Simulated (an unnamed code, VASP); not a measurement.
## Cr: VASP beside the unnamed code

Contents of INCAR:

```
  ALGO = Fast
  EDIFF = 1E-6
  ENCUT = 520
  GGA = PS
  ISIF = 2
  ISMEAR = 0
  LASPH = True
  LCHARG = False
  LREAL = False
  LWAVE = False
  NBANDS = 12
  NELM = 60
  PREC = Accurate
  SIGMA = 0.15
```

File KPOINTS:

```
k-points
0
Gamma
  24 24 24
```

POSCAR

```
Cr
1.0
   -1.5140475000      1.5140475000      1.4779987500
    1.5140475000     -1.5140475000      1.4779987500
    1.5140475000      1.5140475000     -1.4779987500
Cr
1
Direct
    0.0000000000      0.0000000000      0.0000000000
```

Input for the unnamed code:

```yaml
crystal:
  lattice:
    - [-1.5140475, 1.5140475, 1.47799875]
    - [1.5140475, -1.5140475, 1.47799875]
    - [1.5140475, 1.5140475, -1.47799875]
  atoms:
    - { symbol: Cr, position: [0.0, 0.0, 0.0] }
basis:
  ecutwfc: 420
kpoints:
  mp_grid: { grid: [24, 24, 24] }
hamiltonian:
  xc: pbesol
scf:
  occupations: { method: gaussian, width: 0.15 }
output:
  forces: true
  stress: true
  eigenvalues: true
```

Change from the starting cell: strain +0.050 along x and y, +0.025 along z, atoms carried along.

Alike in both runs: task single point; functional PBEsol; k mesh 24 × 24 × 24; occupations gaussian, width 0.15 eV; no spin polarisation.

|  | VASP | unnamed code |
| --- | --- | --- |
| version | VASP 6.6.1 | unnamed code |
| potentials or method | VASP PAW PBE potentials, release 64 (Cr_pv) | scalar-relativistic, plane waves, PAW |
| plane-wave cutoff (eV) | 520 | 420 |
| valence electrons in the cell | 12 | 14 |

The unnamed code gave:

* gap on the k mesh at the Fermi level (eV): none
* pressure (GPa): -36.2
* largest component of the traceless stress (GPa): 3.86

**Question.** Which values does VASP return?

**Answer.** gap on the k mesh at the Fermi level (eV): none; pressure (GPa): -36.3; largest component of the traceless stress (GPa): 3.82.

A gap of «none» marks a metal or a gap that the smearing closes. The functional is the same, so the differences come from potentials, cutoffs and numerics. The two sets of potentials don't hold the same shells in valence.

Caveats: the cell as given lies far from equilibrium; so large a pressure means that the cell lies far from this level's equilibrium, or that cutoff or potentials fall short (VASP); the potentials were made for another functional, which shifts forces and pressure (VASP); the run has no spin polarisation. Spin polarisation is off, so any magnetic state and its effect on volume and gap are missing.

Time and hardware:

|  | VASP | unnamed code |
| --- | --- | --- |
| wall time | not given | 9 s |
| run on | 1 core | 1 thread |
| processor | Intel Xeon Platinum 8488C (Sapphire Rapids) | Arm Neoverse V1 |
| launch command | `mpirun -np 1 vasp_std > vasp.out` | `dft run input.yaml --threads 1 --pin off --max-ram 2560MiB --backend cpu --events-out ev --progress --plain --runs-dir out` |

Each run was timed once on a host shared with other jobs, which can slow it. A time includes anything else that the run computed. The unnamed code was a development build. These times show the scale of the cost.
